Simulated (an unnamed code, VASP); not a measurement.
One calculation of InAs, two programs

The input INCAR:

```
PREC = Accurate
ENCUT = 600
EDIFF = 1E-6
ISMEAR = -1
SIGMA = 0.05
LREAL = F
LASPH = T
NELM = 80
ALGO = Normal
ISIF = 3
LWAVE = F
LCHARG = F
GGA = B5
ALDAX = 1.0
AGGAX = 1.0
AGGAC = 1.0
ALDAC = 0.0
IVDW = 13
VDW_S6 = 1.0
VDW_S8 = 2.34076671
VDW_A1 = 0.44488865
VDW_A2 = 4.0933009
IBRION = 2
NSW = 40
EDIFFG = -0.005
```

File KPOINTS:

```
regular mesh
0
Gamma
  7 7 4
```

Contents of POSCAR:

```
InAs
1.0
    4.3113997005      0.0000000000      0.0000000000
   -2.1556998503      3.7337816665      0.0000000000
    0.0000000000      0.0000000000      7.0887855800
In As
2 2
Direct
    0.3333333333      0.6666666667      0.0005881400
    0.6666666667      0.3333333333      0.5005881400
    0.3333333333      0.6666666667      0.3749118600
    0.6666666667      0.3333333333      0.8749118600
```

Contents of input.yaml:

```yaml
crystal:
  lattice:
    - [4.3113997005, 0.0, 0.0]
    - [-2.1556998503, 3.7337816665, 0.0]
    - [0.0, 0.0, 7.08878558]
  atoms:
    - { symbol: In, position: [0.3333333333, 0.6666666667, 0.00058814] }
    - { symbol: In, position: [0.6666666667, 0.3333333333, 0.50058814] }
    - { symbol: As, position: [0.3333333333, 0.6666666667, 0.37491186] }
    - { symbol: As, position: [0.6666666667, 0.3333333333, 0.87491186] }
hamiltonian:
  xc: blyp
  pseudopotentials: { kind: paw }
  dispersion: d4
kpoints:
  mp_grid: { grid: [7, 7, 4] }
scf:
  occupations: { method: fermi_dirac, width: 0.05 }
output:
  forces: true
  stress: true
relax:
  f_tol: 0.01
  max_steps: 40
  cell: { stress_tol: 0.05 }
```

Measurements of this composition are mostly on another form, of space group No. 216.

Alike in both runs: task relaxation of cell and atoms; functional BLYP; dispersion D4; k mesh 7 × 7 × 4; occupations fermi-dirac, width 0.05 eV; no spin polarisation.

|  | VASP | unnamed code |
| --- | --- | --- |
| version | VASP 6.6.1 | unnamed code |
| potentials or method | VASP PAW PBE potentials, release 64 (In_d, As) | unnamed-code PAW |
| plane-wave cutoff (eV) | 600 | 420 |
| valence electrons in the cell | 36 | 56 |

The unnamed code gave:

* relaxed volume (Å³/atom): 29.11
* relaxed cell length with the largest relative difference (Å): 7.149
* energy change over the relaxation (meV/atom): -2

Problem. Which values does VASP return?

Solution. Relaxed volume (Å³/atom): 29.19; relaxed cell length with the largest relative difference (Å): 7.157; energy change over the relaxation (meV/atom): -3.

The two sets of potentials don't hold the same shells in valence.

Caveats: the PAW data sets were made with another functional, which shifts forces and pressure a little (VASP); pairwise dispersion overbinds metals, which lowers pressure and volume (VASP); the plane-wave basis is chosen anew once the cell has moved, so the energies of steps on either side of that aren't comparable (unnamed code); the PAW data sets come from PBE, with cores solved anew for the run's functional, which leaves a small shift of forces and pressure (unnamed code).

Time and hardware:

|  | VASP | unnamed code |
| --- | --- | --- |
| wall time | not given | 23 s |
| run on | 1 core | 2 threads |
| processor | Intel Xeon Platinum 8375C (Ice Lake) | Intel Xeon at 2.5 GHz (Skylake/Cascade Lake) |
| launch command | `mpirun -np 1 vasp_std > vasp.out` | `dft run input.yaml --threads 2 --pin off --max-ram 5632MiB --backend cpu --events-out ev --progress --plain --runs-dir out` |

Each time is that of a single run on a host shared with other jobs, which can slow it. The unnamed code's time covers its whole relaxation, of 4 steps. The unnamed code was a development build. These times show the scale of the cost.
